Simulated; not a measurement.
# Cs2LiYCl6 (Fm-3m): the equilibrium volume, part 2 of 2

Aim: the volume at which the pressure of Cs2LiYCl6 (Fm-3m) vanishes.

DFT PBEsol, scalar-relativistic, plane waves, PAW.

## 3. Relaxing cell and atoms

File input.yaml:

```yaml
crystal:
  lattice:
    - [0.0, 5.31383, 5.31383]
    - [5.31383, 0.0, 5.31383]
    - [5.31383, 5.31383, 0.0]
  atoms:
    - { symbol: Cs, position: [0.75, 0.75, 0.75] }
    - { symbol: Cs, position: [0.25, 0.25, 0.25] }
    - { symbol: Li, position: [0.5, 0.5, 0.5] }
    - { symbol: "Y", position: [0.0, 0.0, 0.0] }
    - { symbol: Cl, position: [0.750319, 0.249681, 0.249681] }
    - { symbol: Cl, position: [0.249681, 0.249681, 0.750319] }
    - { symbol: Cl, position: [0.249681, 0.750319, 0.750319] }
    - { symbol: Cl, position: [0.249681, 0.750319, 0.249681] }
    - { symbol: Cl, position: [0.750319, 0.249681, 0.750319] }
    - { symbol: Cl, position: [0.750319, 0.750319, 0.249681] }
basis:
  ecutwfc: 420
kpoints:
  mp_grid: { grid: [4, 4, 4] }
hamiltonian:
  xc: pbesol
scf:
  occupations: { method: gaussian, width: 0.02 }
output:
  forces: true
  stress: true
  eigenvalues: true
  write_density: true
  write_potential: true
  elf: true
  volumetric_format: npy
relax:
  adjacent_minimum: "off"
  f_tol: 0.005
  max_steps: 80
  cell: { stress_tol: 0.05 }
```

Launch:

```console
dft run input.yaml --threads 8 --pin off --max-ram 16384MiB --backend cpu --events-out ev --progress --plain --runs-dir out
```

What it wrote:

```text
Warning: RAYON_NUM_THREADS=8 ignored (pool sized by the plan → 8); use --threads N
Engine: dft, aarch64-unknown-linux-gnu
Pseudopotentials: kind: paw
Pseudopotential: Cs, paw, valence charge 9, recommended cutoff 420 eV (normal), Cs.paw
Pseudopotential: Li, paw, valence charge 3, recommended cutoff 420 eV (normal), Li.paw
Pseudopotential: Y, paw, valence charge 11, recommended cutoff 420 eV (normal), Y.paw
Pseudopotential: Cl, paw, valence charge 7, recommended cutoff 420 eV (normal), Cl.paw
Functional definition: PBEsol
  exchange = pbesol_x
  correlation = pbesol_c
Crystal: 10 atoms, lattice volume = 300.091 Å³
Basis set: ecut = 420 eV, 5961 PW (Γ), exchange–correlation on 108×108×108 points (8 copies of the dense FFT grid, shifted against one another)
Bands: 47, of which v1, the nominal top of the filled ones, is band 37 counted from 1 (36 counted from 0)
Symmetry: 48 space group operations
Space group: Fm-3m (ITA 225), of the structure as read, at distance tolerance 6.7e-5 Å
k-points: 8 of 64
Non-local potential: Cs, projectors of the file, l = 0: 3, l = 1: 2, l = 2: 2, l = 3: 2
Non-local potential: Li, projectors of the file, l = 0: 3, l = 1: 2, l = 2: 1
Non-local potential: Y, projectors of the file, l = 0: 3, l = 1: 2, l = 2: 2, l = 3: 1
Non-local potential: Cl, projectors of the file, l = 0: 2, l = 1: 2, l = 2: 2
PAW form: soft (Blöchl's): semilocal exchange-correlation on the pseudo side does not see the compensation charge
PAW frozen core: Cs, regenerated for the run's functional, and the local potential with it (the file was generated under x = pbe(κ = 0.804, μ = 0.2195149727645171), c = pbe(β = 0.06672455060314922))
PAW frozen core: Y, regenerated for the run's functional, and the local potential with it (the file was generated under x = pbe(κ = 0.804, μ = 0.2195149727645171), c = pbe(β = 0.06672455060314922))
PAW frozen core: Cl, regenerated for the run's functional, and the local potential with it (the file was generated under x = pbe(κ = 0.804, μ = 0.2195149727645171), c = pbe(β = 0.06672455060314922))
PAW one-centre angular grid: Cs, 194 points (default); XC on 64 Gauss nodes
PAW one-centre angular grid: Li, 110 points (default); XC on 64 Gauss nodes
PAW one-centre angular grid: Y, 590 points (default); XC on 64 Gauss nodes
PAW one-centre angular grid: Cl, 110 points (default); XC on 64 Gauss nodes
Initial density: superposition of atomic densities (neutral atoms: chi_scale 0, normalization atom), corrected by the library's trained network
Initial wavefunctions: pseudopotential atomic-orbital guess
Functional: x = pbesol(κ = 0.804, μ = 0.12345679012345678), c = pbesol(β = 0.046)
SCF iter   1: F=—  HF=-21555.955054 eV  |F-HF|=—  |Δ(HF+E_count)|=         —  Δρ=3.49e-3  dr2=6.13e-2  ethr=1.77e-3  ⟨swp⟩=8.5  Hψ=1875  notcnv=0
preconditioner: auto → Resta (q_TF=auto, 2.161 Å⁻¹)  ε∞=3.4  [insulator: Δε(μ)=4.710 eV  Ē_g=10.777 eV  σ=0.020 eV  W_gap=1.00  n_scr=58 (ndim 8)  ℏωp=16.6 eV  f_vac=0.023  D(μ)=0.00/eV (n_scr^D=0)  ε∞_Penn≈3.4]
SCF iter   2: F=—  HF=-21555.938634 eV  |F-HF|=—  |Δ(HF+E_count)|=   1.64e-2  Δρ=1.19e-3  dr2=5.33e-3  ethr=8.28e-5  ⟨swp⟩=2.9  Hψ=657  notcnv=0  defer=36
SCF iter   3: F=—  HF=-21555.937957 eV  |F-HF|=—  |Δ(HF+E_count)|=   6.77e-4  Δρ=4.37e-4  dr2=5.26e-4  ethr=7.21e-6  ⟨swp⟩=2.0  Hψ=572  notcnv=0  defer=36
SCF iter   4: F=—  HF=-21555.938144 eV  |F-HF|=—  |Δ(HF+E_count)|=   1.87e-4  Δρ=6.72e-5  dr2=2.16e-5  ethr=7.10e-7  ⟨swp⟩=2.8  Hψ=642  notcnv=0  defer=36
SCF iter   5: F=—  HF=-21555.938094 eV  |F-HF|=—  |Δ(HF+E_count)|=   5.03e-5  Δρ=1.89e-5  dr2=1.24e-6  ethr=2.92e-8  ⟨swp⟩=2.0  Hψ=532  notcnv=0  defer=36
SCF iter   6: F=-21555.938097 eV  HF=-21555.938096 eV  |F-HF|=1.31e-7  |Δ(HF+E_count)|=   2.50e-6  Δρ=4.05e-6  dr2=8.97e-8  ethr=1.35e-10  ⟨swp⟩=17.0  Hψ=3169  notcnv=0
SCF 1 converged in 6 iterations: F = -21555.938097 eV  dr2 = 8.97e-8
relax step   1: F+E_penalty+E_count = -21555.93809654 eV  Δ(F+E_penalty+E_count) = +0.000e0 eV  max|allowed force component| = 1.705e-1 eV/Å  Δτ_max = 0.0000 Å  P = -1.737 GPa  Ω = 300.091 Å³  (6 SCF iters, dr2 threshold 1.00e-7 eV, accepted)
Crystal: 10 atoms, lattice volume = 285.142 Å³
Basis set: ecut = 420 eV, 5601 PW (Γ), exchange–correlation on 108×108×108 points (8 copies of the dense FFT grid, shifted against one another)
Initial density: handed on by an earlier stage of this run
Initial wavefunctions: those handed on with the density
iter 1 solved again at ethr=7.48e-5 eV; its pass at ethr=3.10e-3 eV (dr2=5.53e-2 eV) is discarded
SCF iter   1: F=—  HF=-21556.045298 eV  |F-HF|=—  |Δ(HF+E_count)|=         —  Δρ=2.42e-3  dr2=5.73e-2  ethr=7.48e-5  ⟨swp⟩=3.2  Hψ=2139  notcnv=0
preconditioner: auto → Resta (q_TF=auto, 2.179 Å⁻¹)  ε∞=3.4  [insulator: Δε(μ)=4.782 eV  Ē_g=10.978 eV  σ=0.020 eV  W_gap=1.00  n_scr=58 (ndim 8)  ℏωp=17.0 eV  f_vac=0.014  D(μ)=0.00/eV (n_scr^D=0)  ε∞_Penn≈3.4]
SCF iter   2: F=—  HF=-21556.029926 eV  |F-HF|=—  |Δ(HF+E_count)|=   1.54e-2  Δρ=8.62e-4  dr2=4.03e-3  ethr=7.48e-5  ⟨swp⟩=3.1  Hψ=664  notcnv=0
SCF iter   3: F=—  HF=-21556.028677 eV  |F-HF|=—  |Δ(HF+E_count)|=   1.25e-3  Δρ=3.68e-4  dr2=5.58e-4  ethr=5.44e-6  ⟨swp⟩=2.1  Hψ=564  notcnv=0
SCF iter   4: F=—  HF=-21556.028500 eV  |F-HF|=—  |Δ(HF+E_count)|=   1.77e-4  Δρ=6.49e-5  dr2=1.66e-5  ethr=7.55e-7  ⟨swp⟩=2.8  Hψ=707  notcnv=0
SCF iter   5: F=-21556.028513 eV  HF=-21556.028512 eV  |F-HF|=4.80e-7  |Δ(HF+E_count)|=   1.19e-5  Δρ=1.49e-5  dr2=9.21e-7  ethr=1.35e-9  ⟨swp⟩=11.0  Hψ=3226  notcnv=0
SCF 2 converged in 5 iterations: F = -21556.028513 eV  dr2 = 9.21e-7
relax step   2: F+E_penalty+E_count = -21556.02851264 eV  Δ(F+E_penalty+E_count) = -9.042e-2 eV  max|allowed force component| = 2.181e-1 eV/Å  Δτ_max = 0.0123 Å  P = -0.141 GPa  Ω = 285.142 Å³  energy of the carried Pulay correction = +1.298e-4 eV  (5 SCF iters, dr2 threshold 1.00e-6 eV, accepted)
Crystal: 10 atoms, lattice volume = 274.111 Å³
Basis set: ecut = 420 eV, 5329 PW (Γ), exchange–correlation on 108×108×108 points (8 copies of the dense FFT grid, shifted against one another)
iter 1 solved again at ethr=1.65e-5 eV; its pass at ethr=3.10e-3 eV (dr2=1.22e-2 eV) is discarded
SCF iter   1: F=—  HF=-21556.053518 eV  |F-HF|=—  |Δ(HF+E_count)|=         —  Δρ=1.89e-3  dr2=1.28e-2  ethr=1.65e-5  ⟨swp⟩=3.2  Hψ=2181  notcnv=0
preconditioner: auto → Resta (q_TF=auto, 2.193 Å⁻¹)  ε∞=3.5  [insulator: Δε(μ)=4.777 eV  Ē_g=11.054 eV  σ=0.020 eV  W_gap=1.00  n_scr=58 (ndim 8)  ℏωp=17.4 eV  f_vac=0.012  D(μ)=0.00/eV (n_scr^D=0)  ε∞_Penn≈3.5]
SCF iter   2: F=—  HF=-21556.050073 eV  |F-HF|=—  |Δ(HF+E_count)|=   3.44e-3  Δρ=8.37e-4  dr2=1.99e-3  ethr=1.65e-5  ⟨swp⟩=2.1  Hψ=563  notcnv=0
SCF iter   3: F=—  HF=-21556.049534 eV  |F-HF|=—  |Δ(HF+E_count)|=   5.40e-4  Δρ=2.95e-4  dr2=3.23e-4  ethr=2.69e-6  ⟨swp⟩=2.2  Hψ=572  notcnv=0
SCF iter   4: F=—  HF=-21556.049405 eV  |F-HF|=—  |Δ(HF+E_count)|=   1.29e-4  Δρ=4.85e-5  dr2=6.96e-6  ethr=4.37e-7  ⟨swp⟩=2.0  Hψ=503  notcnv=0
SCF iter   5: F=-21556.049408 eV  HF=-21556.049408 eV  |F-HF|=1.83e-7  |Δ(HF+E_count)|=   3.30e-6  Δρ=1.23e-5  dr2=3.42e-7  ethr=1.35e-9  ⟨swp⟩=13.6  Hψ=3180  notcnv=0
SCF 3 converged in 5 iterations: F = -21556.049408 eV  dr2 = 3.42e-7
relax step   3: F+E_penalty+E_count = -21556.04940833 eV  Δ(F+E_penalty+E_count) = -2.090e-2 eV  max|allowed force component| = 8.406e-2 eV/Å  Δτ_max = 0.0513 Å  P = +0.190 GPa  Ω = 274.111 Å³  energy of the carried Pulay correction = +2.300e-4 eV  (5 SCF iters, dr2 threshold 1.00e-6 eV, accepted)
Crystal: 10 atoms, lattice volume = 278.385 Å³
Basis set: ecut = 420 eV, 5521 PW (Γ), exchange–correlation on 108×108×108 points (8 copies of the dense FFT grid, shifted against one another)
iter 1 solved again at ethr=2.73e-6 eV; its pass at ethr=3.10e-3 eV (dr2=2.02e-3 eV) is discarded
SCF iter   1: F=—  HF=-21556.055978 eV  |F-HF|=—  |Δ(HF+E_count)|=         —  Δρ=6.73e-4  dr2=2.07e-3  ethr=2.73e-6  ⟨swp⟩=2.9  Hψ=1841  notcnv=0
preconditioner: auto → Resta (q_TF=auto, 2.188 Å⁻¹)  ε∞=3.4  [insulator: Δε(μ)=4.857 eV  Ē_g=11.058 eV  σ=0.020 eV  W_gap=1.00  n_scr=58 (ndim 8)  ℏωp=17.2 eV  f_vac=0.014  D(μ)=0.00/eV (n_scr^D=0)  ε∞_Penn≈3.4]
SCF iter   2: F=—  HF=-21556.055433 eV  |F-HF|=—  |Δ(HF+E_count)|=   5.44e-4  Δρ=2.89e-4  dr2=2.51e-4  ethr=2.73e-6  ⟨swp⟩=2.0  Hψ=517  notcnv=0
SCF iter   3: F=—  HF=-21556.055289 eV  |F-HF|=—  |Δ(HF+E_count)|=   1.45e-4  Δρ=1.13e-4  dr2=4.84e-5  ethr=3.39e-7  ⟨swp⟩=2.0  Hψ=580  notcnv=0
SCF iter   4: F=—  HF=-21556.055279 eV  |F-HF|=—  |Δ(HF+E_count)|=   9.31e-6  Δρ=1.71e-5  dr2=8.23e-7  ethr=6.55e-8  ⟨swp⟩=2.0  Hψ=511  notcnv=0
SCF iter   5: F=-21556.055280 eV  HF=-21556.055280 eV  |F-HF|=3.66e-8  |Δ(HF+E_count)|=   4.27e-7  Δρ=4.45e-6  dr2=3.88e-8  ethr=5.97e-10  ⟨swp⟩=11.8  Hψ=2783  notcnv=0
SCF 4 converged in 5 iterations: F = -21556.055280 eV  dr2 = 3.88e-8
relax step   4: F+E_penalty+E_count = -21556.05527973 eV  Δ(F+E_penalty+E_count) = -5.871e-3 eV  max|allowed force component| = 1.109e-3 eV/Å  Δτ_max = 0.0164 Å  P = -0.034 GPa  Ω = 278.385 Å³  energy of the carried Pulay correction = +1.907e-4 eV  (5 SCF iters, dr2 threshold 4.42e-7 eV, accepted)
Basis set: ecut = 420 eV, 5521 PW (Γ), exchange–correlation on 100×100×100 points (8 copies of the dense FFT grid, shifted against one another)
Initial wavefunctions: pseudopotential atomic-orbital guess (no wavefunctions were taken with the density)
iter 1 solved again at ethr=2.64e-8 eV; its pass at ethr=3.10e-3 eV (dr2=1.96e-5 eV) is discarded
SCF iter   1: F=—  HF=-21556.055278 eV  |F-HF|=—  |Δ(HF+E_count)|=         —  Δρ=1.38e-5  dr2=8.70e-8  ethr=2.64e-8  ⟨swp⟩=4.2  Hψ=3019  notcnv=0
preconditioner: auto → Resta (q_TF=auto, 2.188 Å⁻¹)  ε∞=3.4  [insulator: Δε(μ)=4.843 eV  Ē_g=11.051 eV  σ=0.020 eV  W_gap=1.00  n_scr=58 (ndim 8)  ℏωp=17.2 eV  f_vac=0.015  D(μ)=0.00/eV (n_scr^D=0)  ε∞_Penn≈3.4]
SCF iter   2: F=—  HF=-21556.055104 eV  |F-HF|=—  |Δ(HF+E_count)|=   1.74e-4  Δρ=7.23e-6  dr2=2.54e-8  ethr=1.18e-10  ⟨swp⟩=2.4  Hψ=670  notcnv=0
SCF iter   3: F=—  HF=-21556.055104 eV  |F-HF|=—  |Δ(HF+E_count)|=   7.37e-8  Δρ=7.34e-7  dr2=1.40e-9  ethr=3.43e-11  ⟨swp⟩=2.0  Hψ=621  notcnv=0
SCF iter   4: F=—  HF=-21556.055104 eV  |F-HF|=—  |Δ(HF+E_count)|=  8.95e-10  Δρ=2.34e-7  dr2=1.73e-10  ethr=1.90e-12  ⟨swp⟩=2.0  Hψ=577  notcnv=0
SCF iter   5: F=-21556.055104 eV  HF=-21556.055104 eV  |F-HF|=7.28e-12  |Δ(HF+E_count)|=  2.62e-10  Δρ=4.97e-8  dr2=1.41e-11  ethr=1.00e-12  ⟨swp⟩=8.9  Hψ=1970  notcnv=0
SCF 5 converged in 5 iterations: F = -21556.055104 eV  dr2 = 1.41e-11
relax step   5: F+E_penalty+E_count = -21556.05510435 eV  Δ(F+E_penalty+E_count) = +1.754e-4 eV  max|allowed force component| = 1.124e-3 eV/Å  Δτ_max = 0.0000 Å  P = -0.034 GPa  Ω = 278.385 Å³  stress off target by 3.41e-2 GPa  SCF on the basis re-selected at this cell (its energy is not comparable with the rows above)  (5 SCF iters)
basis re-selected at this cell: Δ(F+E_penalty+E_count) = +1.754e-4 eV, ΔP = +0.000 GPa vs the last step (what re-selecting the basis moved, of the pressure what is left beyond the Pulay correction that the steps carried, after the strain that the cell walked since its last selection, with what the two solves' SCF thresholds leave and, on support functions, any second-order correction that the steps lacked; it is no measure of the basis error at this ecutwfc). The dense FFT grid was sized anew with the basis: this SCF ran on 50×50×50 points, the steps before it on 54×54×54, so part of this shift can come from that change (see relax.cell in the input reference). This SCF's stress stands 3.41e-2 GPa from its target on what of the cell is left free (relax.cell.stress_tol is 5.00e-2 GPa) and its largest allowed force component is 1.12e-3 eV/Å (relax.f_tol is 5.00e-3 eV/Å): within both
SCF converged after 5 iterations
Free energy (F): -21556.055104 eV
Harris-Foulkes:  -21556.055104 eV  (|F-HF|=7.28e-12)
Internal energy: -21556.055104 eV  (E = F + TS)
E sigma→0 (E₀):  -21556.055104 eV
Fermi energy:    5.129048 eV
--- Per-component energies (eV) ---
  E_band       = -426.708656
  E_kinetic    = 1579.481735
  E_local      = -2818.757197  (includes V_loc(G=0)·N_el)
  E_nonlocal   = 253.789427
  E_hartree    = 924.712000
  E_xc         = -1167.011035
  E_vxc        = -1197.006111  (∫ρ·V_xc dr)
  E_paw        = -16610.950742  (= ΣΔE_a)
  E_vpaw       = -93.641196  (= ΣTr[D̂ρ^β])
  E_aug_tail   = 0.000564  (compensation charges beyond the density's cutoff)
  E_ewald      = -3718.227541
  E_core_change = 0.907686  (= ΣΔE_core)
  E_smearing   = -0.000000  (= −TS)
  E_closure    = 0.000000  (closes the sum)
  Σ components = -21556.055104   (vs F -21556.055104, Δ=0.00e0)
--- Forces (eV/Å), atoms counted from 1 ---
  atom   1  Cs     0.00000000     0.00000000    -0.00000000
  atom   2  Cs     0.00000000    -0.00000000     0.00000000
  atom   3  Li     0.00000000    -0.00000000    -0.00000000
  atom   4  Y     -0.00000000     0.00000000     0.00000000
  atom   5  Cl     0.00112386     0.00000000    -0.00000000
  atom   6  Cl    -0.00000000    -0.00000000     0.00112386
  atom   7  Cl    -0.00112386    -0.00000000    -0.00000000
  atom   8  Cl     0.00000000     0.00112386     0.00000000
  atom   9  Cl    -0.00000000    -0.00112386    -0.00000000
  atom  10  Cl     0.00000000     0.00000000    -0.00112386
  max |Σ_I F_I| component: 1.67e-17 eV/Å
--- Stress (GPa, compression-positive) ---
       -0.034078      -0.000000      -0.000000
       -0.000000      -0.034078       0.000000
       -0.000000       0.000000      -0.034078
  P = ⅓ Tr σ = -0.0341 GPa (-0.341 kbar)
--- Band table (eV; the first three rows and the last of 8) ---
  k-point 0: bands = ["-40.4149", "-37.6878", "-17.8176", "-17.8176", "-17.8176", "-16.0342", "-16.0110", "-10.3884", "-9.9219", "-9.9219", "-9.8879", "-9.8879", "-9.8879", "-3.1053", "-3.1053", "-3.1053", "-2.9239", "-2.9239", "-2.9239", "-0.3706", "0.8914", "0.8914", "0.8914", "1.1834", "1.1834", "1.1923", "1.1923", "1.1923", "2.0568", "2.0568", "2.0568", "2.4998", "2.4998", "2.4998", "2.7074", "2.7074", "2.7074", "7.5507", "7.5507", "7.5507", "8.3945", "8.9656", "8.9656", "9.4908", "9.4908", "9.4908", "10.3488"]
  k-point 1: bands = ["-40.4149", "-37.6878", "-17.8179", "-17.8175", "-17.8175", "-16.0297", "-16.0136", "-10.3367", "-9.9878", "-9.9878", "-9.9678", "-9.8228", "-9.8228", "-3.0524", "-3.0524", "-2.9810", "-2.9217", "-2.9217", "-2.8580", "-0.1718", "0.6825", "0.7139", "0.7139", "1.0775", "1.2417", "1.2417", "1.4273", "1.4273", "1.8713", "1.8713", "2.0246", "2.1423", "2.4594", "2.4594", "2.5339", "2.5339", "2.6023", "7.6796", "7.7237", "7.7237", "8.9959", "9.4144", "9.4144", "9.7328", "9.7328", "9.7768", "10.3925"]
  k-point 2: bands = ["-40.4149", "-37.6878", "-17.8183", "-17.8175", "-17.8175", "-16.0211", "-16.0203", "-10.2430", "-10.0895", "-10.0211", "-10.0211", "-9.7904", "-9.7904", "-2.9638", "-2.9638", "-2.9539", "-2.9539", "-2.8181", "-2.8169", "0.0874", "0.4638", "0.6125", "0.6125", "1.1337", "1.3521", "1.3521", "1.3546", "1.5360", "1.5360", "1.7215", "1.7215", "2.3266", "2.3266", "2.3395", "2.3857", "2.4315", "2.4315", "7.7851", "7.8706", "7.8706", "9.7801", "9.7801", "9.8140", "9.8905", "10.1207", "10.1207", "10.4738"]
  k-point 7: bands = ["-40.4149", "-37.6878", "-17.8180", "-17.8180", "-17.8177", "-16.0200", "-16.0200", "-10.2022", "-10.1845", "-9.9722", "-9.8975", "-9.8975", "-9.8235", "-2.9062", "-2.9062", "-2.8929", "-2.8888", "-2.8357", "-2.8301", "0.1689", "0.3369", "0.8716", "0.8716", "0.9524", "1.1074", "1.1074", "1.4590", "1.5031", "1.8075", "1.8075", "1.8575", "1.9943", "1.9943", "2.0146", "2.1502", "2.4345", "2.4345", "7.9294", "7.9294", "8.1989", "9.3901", "9.8518", "10.5814", "10.5814", "10.7196", "10.7473", "10.7473"]
--- Relaxed structure (4 steps of the walk, 4 accepted, 1 SCFs on fresh bases) ---
  F+E_penalty+E_count = -21556.05510435 eV   max|allowed force component| = 1.124e-3 eV/Å   (the final SCF, on the basis selected at the relaxed cell)
  cell:  # Å, volume = 278.3848 Å³
    - [-8.598440305511306e-34, 5.1824907085196035, 5.1824907085196035]
    - [5.1824907085196035, 2.101840963569431e-34, 5.1824907085196035]
    - [5.1824907085196035, 5.1824907085196035, -4.0762976263164716e-34]
  atoms:
    - { symbol: Cs, position: [0.7500000000000001, 0.7500000000000001, 0.7500000000000001] }
    - { symbol: Cs, position: [0.25, 0.25, 0.25] }
    - { symbol: Li, position: [0.5, 0.5, 0.5] }
    - { symbol: Y, position: [-2.285181184162415e-19, -2.611635639042715e-19, 1.3058178195213844e-19] }
    - { symbol: Cl, position: [0.7481944870896676, 0.2518055129103324, 0.2518055129103324] }
    - { symbol: Cl, position: [0.2518055129103324, 0.2518055129103324, 0.7481944870896676] }
    - { symbol: Cl, position: [0.2518055129103324, 0.7481944870896676, 0.7481944870896675] }
    - { symbol: Cl, position: [0.2518055129103324, 0.7481944870896676, 0.2518055129103324] }
    - { symbol: Cl, position: [0.7481944870896676, 0.2518055129103324, 0.7481944870896675] }
    - { symbol: Cl, position: [0.7481944870896676, 0.7481944870896676, 0.2518055129103324] }
```

It took 7.1 s on 8 threads of Arm Neoverse V2, shared host; peak memory 0.99 GiB.

How the relaxation went:

| step | energy from step 1 (meV/atom) | largest force component (eV/Å) | pressure (GPa) | volume (Å³/atom) |
| --- | --- | --- | --- | --- |
| 1 | 0.0 | 0.170 | -1.74 | 30.009 |
| 2 | -9.0 | 0.218 | -0.14 | 28.514 |
| 3 | -11.1 | 0.084 | 0.19 | 27.411 |
| 4 | -11.7 | 0.001 | -0.03 | 27.838 |
| 5 | -11.7 | 0.001 | -0.03 | 27.838 |

Step 1 is the start. Step 5 repeats the geometry before it on a plane-wave basis chosen anew for the final cell, which leaves the energy as it was.

This gives: volume 27.838 Å³/atom, pressure -0.03 GPa, mesh gap 4.84 eV.

## 4. The cell, before and after

How the cell compares, before and after:

| cell as typed | before | after | change |
| --- | --- | --- | --- |
| a (Å) | 7.515 | 7.329 | -2.5 % |
| b (Å) | 7.515 | 7.329 | -2.5 % |
| c (Å) | 7.515 | 7.329 | -2.5 % |
| volume (Å³/atom) | 30.009 | 27.838 | -7.2 % |
| shortest distance (Å) | 2.654 | 2.573 | -3.1 % |
| space group | Fm-3m | Fm-3m | same |

## 5. Outcome

The summary covers parts 1 to 2. Changes of volume or cell count from the first structure of part 1.

```
         quantity                                                                         value
           volume                                                                27.838 Å³/atom
         pressure                                                                     -0.03 GPa
conventional cell  a = 10.365 Å, b = 10.365 Å, c = 10.365 Å, α = 90.00°, β = 90.00°, γ = 90.00°
  gap on the mesh                                                                       4.84 eV
```

Over the 2 runs shown the cell moved from 30.01 to 27.84 Å³/atom, a change of -7.2 %, where the pressure is zero within 0.03 GPa.

These are semilocal Kohn-Sham gaps, which aren't the measured quantity. Such gaps usually fall short of the measured ones.
